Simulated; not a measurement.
AlN with Cu replacing Al: field gradients at two levels of theory

Cell: a supercell of AlN (wurtzite type, P6_3mc) built from a structure deposited in the COD, with the ions relaxed around the defect (PBE).

```cif
data_structure
_symmetry_space_group_name_H-M 'P 1'
_symmetry_Int_Tables_number 1
_cell_length_a 9.3390
_cell_length_b 6.2260
_cell_length_c 9.9620
_cell_angle_alpha 90.000
_cell_angle_beta 90.000
_cell_angle_gamma 120.000
_cell_volume 501.63
loop_
_atom_site_label
_atom_site_type_symbol
_atom_site_fract_x
_atom_site_fract_y
_atom_site_fract_z
_atom_site_occupancy
Cu1 Cu 0.10765 0.33132 0.00257 1
Al2 Al 0.11174 0.33382 0.49728 1
Al3 Al 0.11061 0.83296 0.00010 1
Al4 Al 0.11127 0.83338 0.49974 1
Al5 Al 0.44212 0.33129 0.99986 1
Al6 Al 0.44500 0.33324 0.50009 1
Al7 Al 0.44422 0.83423 0.99914 1
Al8 Al 0.44532 0.83450 0.50015 1
Al9 Al 0.77882 0.33259 0.99892 1
Al10 Al 0.77797 0.33383 0.49948 1
Al11 Al 0.77712 0.83373 0.99868 1
Al12 Al 0.77765 0.83266 0.49941 1
Al13 Al 0.22303 0.16718 0.25007 1
Al14 Al 0.22126 0.16586 0.75065 1
Al15 Al 0.22332 0.66744 0.24972 1
Al16 Al 0.22157 0.66646 0.75081 1
Al17 Al 0.55675 0.16761 0.24882 1
Al18 Al 0.55575 0.16713 0.75172 1
Al19 Al 0.55560 0.66667 0.24896 1
Al20 Al 0.55553 0.66647 0.75080 1
Al21 Al 0.89029 0.16735 0.24897 1
Al22 Al 0.88848 0.16622 0.74995 1
Al23 Al 0.88977 0.66733 0.24881 1
Al24 Al 0.88877 0.66641 0.74994 1
N25 N 0.11333 0.33490 0.20522 1
N26 N 0.11103 0.33347 0.68864 1
N27 N 0.11168 0.83373 0.19180 1
N28 N 0.10956 0.83211 0.68898 1
N29 N 0.44530 0.33347 0.19152 1
N30 N 0.44484 0.33362 0.69014 1
N31 N 0.44583 0.83492 0.19103 1
N32 N 0.44548 0.83423 0.69039 1
N33 N 0.77878 0.33407 0.19094 1
N34 N 0.77727 0.33421 0.68919 1
N35 N 0.77776 0.83294 0.19074 1
N36 N 0.77715 0.83132 0.68921 1
N37 N 0.22365 0.16577 0.44187 1
N38 N 0.22695 0.15682 0.93790 1
N39 N 0.22393 0.66987 0.44176 1
N40 N 0.22859 0.68574 0.93794 1
N41 N 0.55626 0.16732 0.44002 1
N42 N 0.55706 0.17026 0.94193 1
N43 N 0.55547 0.66648 0.44016 1
N44 N 0.55335 0.66332 0.94130 1
N45 N 0.88760 0.16546 0.44120 1
N46 N 0.87242 0.15338 0.93518 1
N47 N 0.88906 0.66681 0.43961 1
N48 N 0.88804 0.66610 0.94072 1
```

Atoms are numbered from 1 in the order listed; like atoms form one site, named after its first atom.

First run. Computed with an electronic-structure code: DFT, PBE, plane waves and PAW, scalar-relativistic, collinear spin, 420 eV cutoff, Γ-centred 3×4×2 k-points, Fermi–Dirac smearing 0.01 eV, cell charge -1. Start moments as typed (μB): 1 on each Cu, none on the rest.

| site | atom | V_zz (10²¹ V/m²) | η | m (μB) |
| --- | --- | --- | --- | --- |
| Cu | 1 | -6.99 | 0.27 | 0.45 |
| Al7 | 7 | -1.20 | 0.78 | 0.00 |
| Al11 | 11 | -1.39 | 0.61 | 0.00 |
| Al14 | 14 | -0.67 | 0.22 | 0.00 |
| Al16 | 16 | -0.73 | 0.28 | 0.00 |
| N25 | 25 | 1.78 | 0.06 | 0.08 |
| N26 | 26 | -0.22 | 0.14 | 0.00 |
| N28 | 28 | -0.39 | 0.14 | 0.00 |
| N38 | 38 | 2.56 | 0.24 | 0.12 |
| N39 | 39 | -0.35 | 0.27 | 0.00 |
| N40 | 40 | 2.27 | 0.20 | 0.11 |
| N42 | 42 | -0.71 | 0.37 | 0.01 |
| N46 | 46 | -0.33 | 0.44 | 0.03 |
| N48 | 48 | 0.26 | 0.76 | 0.00 |

Second run. The same atoms and settings, except that a Hubbard term is added (U = 5.0 eV on Cu d).

Task: Given the first result, estimate the second.

Result: 

```tsv
site	atom	V_zz	η	change of V_zz	m (μB)
Cu	1	-18.20	0.65	-11.21	0.45
Al7	7	-1.30	0.74	-0.10	0.00
Al11	11	-1.48	0.58	-0.09	0.00
Al14	14	-0.57	0.30	+0.10	0.00
Al16	16	-0.83	0.22	-0.10	0.00
N25	25	2.18	0.04	+0.40	0.09
N26	26	-0.25	0.13	-0.03	0.00
N28	28	-0.37	0.13	+0.02	0.00
N38	38	3.62	0.15	+1.06	0.16
N39	39	-0.27	0.40	+0.08	0.01
N40	40	-0.78	0.73	–	0.06
N42	42	-0.63	0.55	+0.08	0.01
N46	46	-0.52	0.82	-0.19	0.02
N48	48	0.28	0.51	+0.02	0.00
```

The largest change of V_zz along a kept axis is on Cu, from -6.99 to -18.20. In per cent, |V_zz| changes by +160 on Cu, +42 on N (all sites that start above 2, bar those whose gradient vanishes or changes sign or whose main axis turns by over 40°). Where |V_zz| stays above 0.1 and the axes keep their order, η moves most on Cu, from 0.27 to 0.65. On N46, N26 V_xx and V_yy change places (or their axes turn by over 50°), so the two values of η hide a larger change. On N40, N31 (not all in the table) the largest principal value lies along another axis in the second run, so the two V_zz can't be compared directly. The table leaves out 34 of the 48 sites, with |V_zz| up to 1.27; their tensors move by 0.09 at most along any direction. The statements above cover all sites. The first run finds no gap above 0.1 eV, the second does.

The defect repeats with the cell of 48 atoms, so it feels its images: sites between two images don't show the values beside a lone defect, and zeros or small values of η there can come from the images' arrangement. Al and N carry a gradient in the pure host already, so the values there aren't the defect's effect alone. A uniform background compensates the cell's charge.
For the first run: The centre was started off its lattice site, so that it could distort. The defect cell has no gap above 0.1 eV on its mesh, so the values can hang on the smearing and the k-mesh.
For the second run: With a gap of 0.4 eV on this mesh, small gradients can still move by 0.1 × 10²¹ V/m² or more as the k-mesh gets denser.

Of two timed runs behind this (inputs of 48 atoms), the shorter needed 7.8 min of wall time and the longer 10 min, on 4 threads of Arm Neoverse V2. Launch command: `dft run input.yaml --threads 4 --pin off --max-ram 10240MiB --backend cpu --events-out ev --progress --plain --runs-dir out`. The machines were shared with other jobs. The program was a development build.
